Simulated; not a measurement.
# TiBrO: magnetic states

The task, for TiBrO: find which magnetic order is lowest.

Computed with an electronic-structure code (DFT PBE, scalar-relativistic, plane waves, PAW for the base; runs at other levels say so in their headings and inputs, unless a step's input says otherwise).

2 further runs of the same task are left out: 2 that didn't finish. Runs told in other sessions of the task aren't counted.

### 1 Starting point

It takes space group Pmmn (No. 59, orthorhombic). Conventional cell: a = 3.487 Å, b = 3.787 Å, c = 8.529 Å, α = 90.00°, β = 90.00°, γ = 90.00°. Ti (site symmetry mm2) has 4 O at 1.95 to 2.24 Å and 2 Br at 2.54 Å in its first shell of neighbours. Br (site symmetry mm2) is surrounded by 2 Ti at 2.54 Å. O (site symmetry mm2) is surrounded by 4 Ti at 1.95 to 2.24 Å.

Structure file:

```
CELL_PARAMETERS angstrom
3.48700 0.00000 0.00000
0.00000 3.78700 0.00000
0.00000 0.00000 8.52900
ATOMIC_POSITIONS crystal
Ti 0.00000 0.50000 0.11080
Ti 0.50000 0.00000 0.88920
Br 0.50000 0.50000 0.32800
Br 0.00000 0.00000 0.67200
O 0.50000 0.50000 0.94500
O 0.00000 0.00000 0.05500
```

Source of the structure: the Crystallography Open Database. It is taken as it stands there.

### 2 The base input

File input.yaml:

```yaml
crystal:
  lattice:
    - [3.487, 0.0, 0.0]
    - [0.0, 3.787, 0.0]
    - [0.0, 0.0, 8.529]
  atoms:
    - { symbol: Ti, position: [0.0, 0.5, 0.1108], spin: 0.71 }
    - { symbol: Ti, position: [0.5, 0.0, 0.8892], spin: 0.71 }
    - { symbol: Br, position: [0.5, 0.5, 0.328] }
    - { symbol: Br, position: [0.0, 0.0, 0.672] }
    - { symbol: O, position: [0.5, 0.5, 0.945] }
    - { symbol: O, position: [0.0, 0.0, 0.055] }
basis:
  ecutwfc: 420
kpoints:
  mp_grid: { grid: [10, 10, 4] }
hamiltonian:
  xc: pbe
scf:
  occupations: { method: gaussian, width: 0.1 }
output:
  forces: true
  stress: true
  eigenvalues: true
  populations: true
magnetization:
  spin_polarized: true
```

It was run beforehand and gave: -1951.3621 eV/atom at zero smearing, pressure 1.29 GPa, largest force 0.506 eV/Å, no gap on the mesh, site moments Ti +0.65 (×2) μB, in 12 SCF cycles and 55 s.

### 3 Relaxation, start: no spin polarisation

File input.yaml:

```yaml
crystal:
  lattice:
    - [3.487, 0.0, 0.0]
    - [0.0, 3.787, 0.0]
    - [0.0, 0.0, 8.529]
  atoms:
    - { symbol: Ti, position: [0.0, 0.5, 0.1108] }
    - { symbol: Ti, position: [0.5, 0.0, 0.8892] }
    - { symbol: Br, position: [0.5, 0.5, 0.328] }
    - { symbol: Br, position: [0.0, 0.0, 0.672] }
    - { symbol: O, position: [0.5, 0.5, 0.945] }
    - { symbol: O, position: [0.0, 0.0, 0.055] }
basis:
  ecutwfc: 420
kpoints:
  mp_grid: { grid: [10, 10, 4] }
hamiltonian:
  xc: pbe
scf:
  occupations: { method: gaussian, width: 0.1 }
  lower_state_search: "off"
output:
  forces: true
  stress: true
  eigenvalues: true
relax:
  adjacent_minimum: "off"
  f_tol: 0.01
  max_steps: 60
  cell: { stress_tol: 0.05 }
```

Command:

```sh
dft run input.yaml --threads 1 --pin off --max-ram 2560MiB --backend cpu --events-out ev --progress --plain --runs-dir out
```

Log:

```text
Warning: RAYON_NUM_THREADS=1 ignored (pool sized by the plan → 1); use --threads N
Engine: dft, x86_64-unknown-linux-gnu
Pseudopotentials: kind: paw
Pseudopotential: Ti, paw, valence charge 12, recommended cutoff 420 eV (normal), Ti.paw
Pseudopotential: Br, paw, valence charge 7, recommended cutoff 420 eV (normal), Br.paw
Pseudopotential: O, paw, valence charge 6, recommended cutoff 420 eV (normal), O.paw
Functional definition: PBE
  parameter kappa = 0.804
  parameter beta = 0.06672455060314922
  exchange = pbe_x(kappa = kappa, mu = beta*pi^2/3)
  correlation = pbe_c(beta = beta)
Crystal: 6 atoms, lattice volume = 112.628 Å³
Basis set: ecut = 420 eV, 2215 PW (Γ), exchange–correlation on 48×54×120 points (8 copies of the dense FFT grid, shifted against one another)
Bands: 31, of which v1, the nominal top of the filled ones, is band 25 counted from 1 (24 counted from 0)
Symmetry: 8 space group operations
Space group: Pmmn (ITA 59), of the structure as read, at distance tolerance 4.8e-5 Å
k-points: 108 of 400
Non-local potential: Ti, projectors of the file, l = 0: 3, l = 1: 2, l = 2: 3, l = 3: 1
Non-local potential: Br, projectors of the file, l = 0: 2, l = 1: 2, l = 2: 2
Non-local potential: O, projectors of the file, l = 0: 2, l = 1: 2, l = 2: 1
PAW form: soft (Blöchl's): semilocal exchange-correlation on the pseudo side does not see the compensation charge
PAW one-centre angular grid: Ti, 590 points (default); XC on 64 Gauss nodes
PAW one-centre angular grid: Br, 110 points (default); XC on 64 Gauss nodes
PAW one-centre angular grid: O, 110 points (default); XC on 64 Gauss nodes
Initial density: superposition of atomic densities (neutral atoms: chi_scale 0, normalization atom), corrected by the library's trained network
Initial wavefunctions: pseudopotential atomic-orbital guess
Functional: x = pbe(κ = 0.804, μ = 0.2195149727645171), c = pbe(β = 0.06672455060314922)
SCF iter   1: F=—  HF=-11708.010861 eV  |F-HF|=—  |Δ(HF+E_count)|=         —  Δρ=5.18e-3  dr2=1.57e-2  ethr=1.77e-3  ⟨swp⟩=6.1  Hψ=14974  notcnv=0
preconditioner: auto → LDOS  [metal: Δε(μ)=0.006 eV  Ē_g=8.793 eV  σ=0.100 eV  W_gap=0.04  n_scr=26 (ndim 8)  ℏωp=20.4 eV  f_vac=0.069  D(μ)=5.90/eV (n_scr^D=56)  β→1.0]
SCF iter   2: F=—  HF=-11708.011087 eV  |F-HF|=—  |Δ(HF+E_count)|=   2.26e-4  Δρ=2.27e-3  dr2=2.88e-3  ethr=3.13e-5  ⟨swp⟩=2.0  Hψ=7101  notcnv=0
SCF iter   3: F=—  HF=-11708.009989 eV  |F-HF|=—  |Δ(HF+E_count)|=   1.10e-3  Δρ=5.27e-4  dr2=3.24e-4  ethr=5.75e-6  ⟨swp⟩=2.0  Hψ=5861  notcnv=0
SCF iter   4: F=—  HF=-11708.009972 eV  |F-HF|=—  |Δ(HF+E_count)|=   1.71e-5  Δρ=1.90e-4  dr2=4.76e-5  ethr=6.49e-7  ⟨swp⟩=2.0  Hψ=4702  notcnv=0
SCF iter   5: F=—  HF=-11708.009939 eV  |F-HF|=—  |Δ(HF+E_count)|=   3.26e-5  Δρ=7.76e-5  dr2=1.23e-5  ethr=9.51e-8  ⟨swp⟩=2.9  Hψ=6675  notcnv=0
SCF iter   6: F=—  HF=-11708.009938 eV  |F-HF|=—  |Δ(HF+E_count)|=   9.19e-7  Δρ=2.33e-5  dr2=4.93e-7  ethr=2.45e-8  ⟨swp⟩=2.0  Hψ=4414  notcnv=0
SCF iter   7: F=-11708.009938 eV  HF=-11708.009938 eV  |F-HF|=1.67e-8  |Δ(HF+E_count)|=   2.92e-8  Δρ=4.78e-6  dr2=1.88e-8  ethr=2.00e-10  ⟨swp⟩=7.7  Hψ=15625  notcnv=0
SCF 1 converged in 7 iterations: F = -11708.009938 eV  dr2 = 1.88e-8
relax step   1: F+E_penalty+E_count = -11708.00993848 eV  Δ(F+E_penalty+E_count) = +0.000e0 eV  max|allowed force component| = 4.338e-1 eV/Å  Δτ_max = 0.0000 Å  P = -0.169 GPa  Ω = 112.628 Å³  (7 SCF iters, dr2 threshold 1.00e-7 eV, accepted)
[... from here on, the SCF cycles and remarks between the steps are left out ...]
relax step   2: F+E_penalty+E_count = -11708.10779535 eV  Δ(F+E_penalty+E_count) = -9.786e-2 eV  max|allowed force component| = 3.002e-1 eV/Å  Δτ_max = 0.0834 Å  P = +0.105 GPa  Ω = 114.915 Å³  energy of the carried Pulay correction = -3.116e-3 eV  (6 SCF iters, dr2 threshold 6.00e-7 eV, accepted)
relax step   3: F+E_penalty+E_count = -11708.20794567 eV  Δ(F+E_penalty+E_count) = -1.002e-1 eV  max|allowed force component| = 7.179e-1 eV/Å  Δτ_max = 0.1510 Å  P = +0.455 GPa  Ω = 119.577 Å³  energy of the carried Pulay correction = -9.278e-3 eV  (7 SCF iters, dr2 threshold 6.00e-7 eV, accepted)
relax step   4: F+E_penalty+E_count = -11708.36701400 eV  Δ(F+E_penalty+E_count) = -1.591e-1 eV  max|allowed force component| = 3.977e-1 eV/Å  Δτ_max = 0.1289 Å  P = -0.020 GPa  Ω = 123.470 Å³  energy of the carried Pulay correction = -1.424e-2 eV  (6 SCF iters, dr2 threshold 6.00e-7 eV, accepted)
relax step   5: F+E_penalty+E_count = -11708.30367378 eV  Δ(F+E_penalty+E_count) = +6.334e-2 eV  max|allowed force component| = 5.322e-1 eV/Å  Δτ_max = 0.1865 Å  P = +2.747 GPa  Ω = 125.178 Å³  energy of the carried Pulay correction = -1.636e-2 eV  (7 SCF iters, dr2 threshold 6.00e-7 eV, rejected (line search))
relax step   6: F+E_penalty+E_count = -11708.39491028 eV  Δ(F+E_penalty+E_count) = -2.790e-2 eV  max|allowed force component| = 2.953e-1 eV/Å  Δτ_max = 0.0661 Å  P = -1.470 GPa  Ω = 125.154 Å³  energy of the carried Pulay correction = -1.633e-2 eV  (10 SCF iters, accepted)
relax step   7: F+E_penalty+E_count = -11708.41935408 eV  Δ(F+E_penalty+E_count) = -2.444e-2 eV  max|allowed force component| = 8.343e-2 eV/Å  Δτ_max = 0.0137 Å  P = +0.277 GPa  Ω = 122.221 Å³  energy of the carried Pulay correction = -1.266e-2 eV  (6 SCF iters, dr2 threshold 6.00e-7 eV, accepted)
relax step   8: F+E_penalty+E_count = -11708.42555251 eV  Δ(F+E_penalty+E_count) = -6.198e-3 eV  max|allowed force component| = 5.126e-2 eV/Å  Δτ_max = 0.0326 Å  P = +0.105 GPa  Ω = 120.909 Å³  energy of the carried Pulay correction = -1.099e-2 eV  (6 SCF iters, dr2 threshold 6.00e-7 eV, accepted)
relax step   9: F+E_penalty+E_count = -11708.42730431 eV  Δ(F+E_penalty+E_count) = -1.752e-3 eV  max|allowed force component| = 5.459e-2 eV/Å  Δτ_max = 0.0092 Å  P = +0.116 GPa  Ω = 120.633 Å³  energy of the carried Pulay correction = -1.064e-2 eV  (6 SCF iters, dr2 threshold 1.64e-7 eV, accepted)
relax step  10: F+E_penalty+E_count = -11708.31779690 eV  Δ(F+E_penalty+E_count) = +1.095e-1 eV  max|allowed force component| = 8.456e-1 eV/Å  Δτ_max = 0.0722 Å  P = +0.506 GPa  Ω = 118.980 Å³  energy of the carried Pulay correction = -8.503e-3 eV  (7 SCF iters, dr2 threshold 1.86e-7 eV, rejected (line search))
relax step  11: F+E_penalty+E_count = -11708.42915750 eV  Δ(F+E_penalty+E_count) = -1.853e-3 eV  max|allowed force component| = 2.813e-2 eV/Å  Δτ_max = 0.0156 Å  P = -0.031 GPa  Ω = 120.143 Å³  energy of the carried Pulay correction = -1.001e-2 eV  (10 SCF iters, accepted)
relax step  12: F+E_penalty+E_count = -11708.42975856 eV  Δ(F+E_penalty+E_count) = -6.011e-4 eV  max|allowed force component| = 3.119e-2 eV/Å  Δτ_max = 0.0108 Å  P = +0.110 GPa  Ω = 120.024 Å³  energy of the carried Pulay correction = -9.856e-3 eV  (7 SCF iters, dr2 threshold 4.95e-8 eV, accepted)
relax step  13: F+E_penalty+E_count = -11708.43030852 eV  Δ(F+E_penalty+E_count) = -5.500e-4 eV  max|allowed force component| = 9.741e-3 eV/Å  Δτ_max = 0.0042 Å  P = -0.046 GPa  Ω = 120.062 Å³  energy of the carried Pulay correction = -9.904e-3 eV  (4 SCF iters, dr2 threshold 4.54e-7 eV, accepted)
relax step  14: F+E_penalty+E_count = -11708.43054110 eV  Δ(F+E_penalty+E_count) = -2.326e-4 eV  max|allowed force component| = 1.604e-3 eV/Å  Δτ_max = 0.0015 Å  P = -0.014 GPa  Ω = 119.917 Å³  energy of the carried Pulay correction = -9.718e-3 eV  (6 SCF iters, dr2 threshold 8.85e-9 eV, accepted)
relax step  15: F+E_penalty+E_count = -11708.45375191 eV  Δ(F+E_penalty+E_count) = -2.321e-2 eV  max|allowed force component| = 1.883e-3 eV/Å  Δτ_max = 0.0000 Å  P = +0.279 GPa  Ω = 119.917 Å³  stress off target by 5.78e-1 GPa  SCF on the basis re-selected at this cell (its energy is not comparable with the rows above)  (8 SCF iters)
relax step  16: F+E_penalty+E_count = -11708.45376716 eV  Δ(F+E_penalty+E_count) = -1.525e-5 eV  max|allowed force component| = 1.014e-2 eV/Å  Δτ_max = 0.0167 Å  P = +0.111 GPa  Ω = 121.085 Å³  energy of the carried Pulay correction = -1.591e-3 eV  (5 SCF iters, dr2 threshold 6.00e-7 eV, accepted)
relax step  17: F+E_penalty+E_count = -11708.45193974 eV  Δ(F+E_penalty+E_count) = +1.827e-3 eV  max|allowed force component| = 2.441e-2 eV/Å  Δτ_max = 0.0332 Å  P = +0.007 GPa  Ω = 122.750 Å³  energy of the carried Pulay correction = -4.144e-3 eV  (6 SCF iters, dr2 threshold 6.67e-8 eV, accepted)
relax step  18: F+E_penalty+E_count = -11708.45124846 eV  Δ(F+E_penalty+E_count) = +6.913e-4 eV  max|allowed force component| = 6.656e-3 eV/Å  Δτ_max = 0.0080 Å  P = -0.017 GPa  Ω = 123.242 Å³  energy of the carried Pulay correction = -4.946e-3 eV  (6 SCF iters, dr2 threshold 3.72e-8 eV, accepted)
relax step  19: F+E_penalty+E_count = -11708.45668906 eV  Δ(F+E_penalty+E_count) = -5.441e-3 eV  max|allowed force component| = 6.804e-3 eV/Å  Δτ_max = 0.0000 Å  P = -0.006 GPa  Ω = 123.242 Å³  stress off target by 5.12e-2 GPa  SCF on the basis re-selected at this cell (its energy is not comparable with the rows above)  (7 SCF iters)
relax step  20: F+E_penalty+E_count = -11708.45615292 eV  Δ(F+E_penalty+E_count) = +5.361e-4 eV  max|allowed force component| = 2.226e-3 eV/Å  Δτ_max = 0.0128 Å  P = +0.007 GPa  Ω = 123.802 Å³  energy of the carried Pulay correction = -7.530e-4 eV  (6 SCF iters, dr2 threshold 6.56e-9 eV, accepted)
relax step  21: F+E_penalty+E_count = -11708.45531704 eV  Δ(F+E_penalty+E_count) = +8.359e-4 eV  max|allowed force component| = 4.255e-3 eV/Å  Δτ_max = 0.0136 Å  P = +0.029 GPa  Ω = 124.454 Å³  energy of the carried Pulay correction = -1.655e-3 eV  (8 SCF iters, accepted)
relax step  22: F+E_penalty+E_count = -11708.45708695 eV  Δ(F+E_penalty+E_count) = -1.770e-3 eV  max|allowed force component| = 4.251e-3 eV/Å  Δτ_max = 0.0000 Å  P = +0.032 GPa  Ω = 124.454 Å³  stress off target by 5.76e-2 GPa  SCF on the basis re-selected at this cell (its energy is not comparable with the rows above)  (7 SCF iters)
relax step  23: F+E_penalty+E_count = -11708.45610990 eV  Δ(F+E_penalty+E_count) = +9.770e-4 eV  max|allowed force component| = 1.466e-2 eV/Å  Δτ_max = 0.0119 Å  P = -0.072 GPa  Ω = 125.211 Å³  energy of the carried Pulay correction = -9.986e-4 eV  (6 SCF iters, dr2 threshold 8.28e-9 eV, accepted)
relax step  24: F+E_penalty+E_count = -11708.45611233 eV  Δ(F+E_penalty+E_count) = -2.427e-6 eV  max|allowed force component| = 3.611e-3 eV/Å  Δτ_max = 0.0028 Å  P = +0.008 GPa  Ω = 125.232 Å³  energy of the carried Pulay correction = -1.029e-3 eV  (5 SCF iters, dr2 threshold 2.82e-8 eV, accepted)
relax step  25: F+E_penalty+E_count = -11708.45717087 eV  Δ(F+E_penalty+E_count) = -1.059e-3 eV  max|allowed force component| = 3.610e-3 eV/Å  Δτ_max = 0.0000 Å  P = +0.010 GPa  Ω = 125.232 Å³  stress off target by 3.14e-2 GPa  SCF on the basis re-selected at this cell (its energy is not comparable with the rows above)  (6 SCF iters)
basis re-selected at this cell: Δ(F+E_penalty+E_count) = -1.059e-3 eV, ΔP = +0.002 GPa vs the last step (what re-selecting the basis moved, of the pressure what is left beyond the Pulay correction that the steps carried, after the strain that the cell walked since its last selection, with what the two solves' SCF thresholds leave and, on support functions, any second-order correction that the steps lacked; it is no measure of the basis error at this ecutwfc). The dense FFT grid was sized anew with the basis: this SCF ran on 24×30×64 points, the steps before it on 24×30×60, so part of this shift can come from that change (see relax.cell in the input reference). This SCF's stress stands 3.14e-2 GPa from its target on what of the cell is left free (relax.cell.stress_tol is 5.00e-2 GPa) and its largest allowed force component is 3.61e-3 eV/Å (relax.f_tol is 1.00e-2 eV/Å): within both
SCF converged after 6 iterations
Free energy (F): -11708.457171 eV
Harris-Foulkes:  -11708.457171 eV  (|F-HF|=9.46e-11)
Internal energy: -11708.440697 eV  (E = F + TS)
E sigma→0 (E₀):  -11708.448934 eV
Entropy (-TS):   -0.016474 eV (-2.746 meV/atom)
Fermi energy:    6.328345 eV
--- Per-component energies (eV) ---
  E_band       = -595.241018
  E_kinetic    = 1162.678492
  E_local      = -7751.800260  (includes V_loc(G=0)·N_el)
  E_nonlocal   = 250.519900
  E_hartree    = 3408.936580
  E_xc         = -872.398415
  E_vxc        = -640.642090  (∫ρ·V_xc dr)
  E_paw        = -6903.314712  (= ΣΔE_a)
  E_vpaw       = -433.875068  (= ΣTr[D̂ρ^β])
  E_aug_tail   = 0.005091  (compensation charges beyond the density's cutoff)
  E_ewald      = -1003.067372
  E_smearing   = -0.016474  (= −TS)
  E_closure    = 0.000000  (closes the sum)
  Σ components = -11708.457171   (vs F -11708.457171, Δ=0.00e0)
--- Forces (eV/Å), atoms counted from 1 ---
  atom   1  Ti     0.00000000     0.00000000    -0.00191718
  atom   2  Ti     0.00000000     0.00000000     0.00191718
  atom   3  Br     0.00000000     0.00000000     0.00360958
  atom   4  Br     0.00000000     0.00000000    -0.00360958
  atom   5  O      0.00000000     0.00000000    -0.00147321
  atom   6  O      0.00000000     0.00000000     0.00147321
  max |Σ_I F_I| component: 0.00e0 eV/Å
--- Stress (GPa, compression-positive) ---
       -0.008480       0.000000       0.000000
        0.000000       0.006861       0.000000
        0.000000       0.000000       0.031422
  P = ⅓ Tr σ = 0.0099 GPa (0.099 kbar)
--- Band table (eV; the first three rows and the last of 108) ---
  k-point 0: bands = ["-52.0616", "-51.9693", "-28.4570", "-28.3982", "-28.3848", "-28.3443", "-28.1878", "-27.9976", "-14.3399", "-13.8591", "-9.3573", "-9.3347", "-0.4565", "-0.2172", "-0.2052", "0.3444", "0.4270", "1.5486", "1.9954", "3.1565", "3.4007", "3.4156", "3.8885", "4.2240", "5.1720", "6.3882", "6.8183", "6.8740", "7.1029", "7.7760", "8.1076"]
[... 3 lines left out ...]
--- Relaxed structure (21 steps of the walk, 19 accepted, 4 SCFs on fresh bases) ---
  F+E_penalty+E_count = -11708.45717087 eV   max|allowed force component| = 3.610e-3 eV/Å   (the final SCF, on the basis selected at the relaxed cell)
  cell:  # Å, volume = 125.2322 Å³
    - [3.395061504253025, 0.0, 0.0]
    - [0.0, 4.094323924295923, 0.0]
    - [0.0, 0.0, 9.009199455178397]
  atoms:
    - { symbol: Ti, position: [-2.3013215089227086e-36, 0.5, 0.065822438824007] }
    - { symbol: Ti, position: [0.5, -3.3703836835949535e-90, 0.934177561175993] }
    - { symbol: Br, position: [0.5, 0.5, 0.28670230691306664] }
    - { symbol: Br, position: [1.8410572071381658e-35, -4.407424817008786e-90, 0.7132976930869331] }
    - { symbol: O, position: [0.5, 0.5, 0.9430875701284955] }
    - { symbol: O, position: [-7.4792949039988e-36, 1.2185233317612523e-89, 0.056912429871504064] }
```

Wall time 8.5 min (1 thread of Intel Xeon at 2.80GHz (Skylake/Cascade Lake), shared host); peak memory 0.69 GiB.

Relaxation path:

| step | energy from step 1 (eV/cell) | largest force component (eV/Å) | pressure (GPa) | volume (Å³) |
| --- | --- | --- | --- | --- |
| 1 | 0.0000 | 0.4338 | -0.17 | 112.63 |
| 2 | -0.0979 | 0.3002 | 0.11 | 114.91 |
| 3 | -0.1980 | 0.7179 | 0.45 | 119.58 |
| 4 | -0.3571 | 0.3977 | -0.02 | 123.47 |
| 5 | -0.2937 | 0.5322 | 2.75 | 125.18 |
| 6 | -0.3850 | 0.2953 | -1.47 | 125.15 |
| 7 | -0.4094 | 0.0834 | 0.28 | 122.22 |
| 8 | -0.4156 | 0.0513 | 0.10 | 120.91 |
| 9 | -0.4174 | 0.0546 | 0.12 | 120.63 |
| 10 | -0.3079 | 0.8456 | 0.51 | 118.98 |
| 11 | -0.4192 | 0.0281 | -0.03 | 120.14 |
| 12 | -0.4198 | 0.0312 | 0.11 | 120.02 |
| 13 | -0.4204 | 0.0097 | -0.05 | 120.06 |
| 14 | -0.4206 | 0.0016 | -0.01 | 119.92 |
| 15 | -0.4438 | 0.0019 | 0.28 | 119.92 |
| 16 | -0.4438 | 0.0101 | 0.11 | 121.08 |
| 17 | -0.4420 | 0.0244 | 0.01 | 122.75 |
| 18 | -0.4413 | 0.0067 | -0.02 | 123.24 |
| 19 | -0.4468 | 0.0068 | -0.01 | 123.24 |
| 20 | -0.4462 | 0.0022 | 0.01 | 123.80 |
| 21 | -0.4454 | 0.0043 | 0.03 | 124.45 |
| 22 | -0.4471 | 0.0043 | 0.03 | 124.45 |
| 23 | -0.4462 | 0.0147 | -0.07 | 125.21 |
| 24 | -0.4462 | 0.0036 | 0.01 | 125.23 |
| 25 | -0.4472 | 0.0036 | 0.01 | 125.23 |

Step 1 is the start. Steps 15, 19, 22, 25 each repeat the geometry before them on a plane-wave basis chosen anew, so the energy can jump there without any move. Steps 5, 10 were tried and not accepted. The walk judges its steps with a correction for the finite basis (Pulay term) that this column leaves out, so accepted steps can climb here and lower ones be refused.

|  | before | after | change |
| --- | --- | --- | --- |
| a (Å) | 3.487 | 3.395 | -2.6 % |
| b (Å) | 3.787 | 4.094 | +8.1 % |
| c (Å) | 8.529 | 9.009 | +5.6 % |
| volume (Å³/atom) | 18.77 | 20.87 | +11.2 % |
| shortest distance (Å) | 1.952 | 2.026 | +3.8 % |
| space group (0.01 Å) | Pmmn | Pmmn | same |

The end holds layers, chains or molecules that no bond joins, and this functional has no dispersion term, so the space between them comes out too large.

Forces and stress were held to the start's 8 operations: a distortion of lower symmetry was not tested.

This run gives -1951.4082 eV/atom at zero smearing, volume 20.87 Å³/atom and no gap on the mesh.

These runs hit the time limit and are left out: ferromagnetic; antiferromagnetic in the cell, signs +-.

(Part 1 of 2 ends here.)
